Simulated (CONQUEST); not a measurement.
PbS (Galena) under changes of volume

One of the cells (26.086 Å³/atom); the others are scaled copies at fixed shape and fractional positions:

```
Pb S
1.0
     4.19420    0.00000    0.00000
     0.00000    4.19420    0.00000
     0.00000    0.00000    5.93150
Pb S
2 2
Direct
  0.00000 0.00000 0.00000
  0.50000 0.50000 0.50000
  0.00000 0.00000 0.50000
  0.50000 0.50000 0.00000
```

- Program: CONQUEST 1.3
- Functional: PBE
- Potentials or basis: PseudoDojo NC PBE, SZ, grid of 40 × 40 × 60 points
- k mesh: 6 × 6 × 5
- Occupations: fermi-dirac, width 0.05 eV
- Spin: no spin polarisation

```tsv
volume (Å³/atom)	energy over the lowest point (meV/atom)	pressure (GPa)
24.521	132.02	12.6
25.042	94.94	10.1
25.564	?	?
26.086	40.96	6.5
26.607	22.36	5.0
27.129	8.89	3.4
27.651	0.00	2.1
```

Task: What does the run at 25.564 Å³/atom give?

Result: Energy over the lowest point 65.09 meV/atom; pressure 8.3 GPa.

Worked out: A Birch-Murnaghan fit of order 3 (a polynomial in V^(-2/3)) to the other rows has no minimum within the range. It gives 64.84 meV/atom at 25.564 Å³/atom, against the run's 65.09, and -dE/dV = 8.3 GPa, against 8.3.

Energies are extrapolated to zero smearing.

Caveats: the atomic basis is small; the basis of atomic orbitals isn't converged, which shifts pressures, moduli and gaps; the run breaks the cell's symmetry a little.

Run times: 7 timed runs behind this (PBE equation of state) needed 11 to 14 s of wall time each (median 12 s), on one thread of Intel Xeon Platinum 8488C (Sapphire Rapids). Launch command: `Conquest`. The hosts were shared with other jobs, which can slow a run.
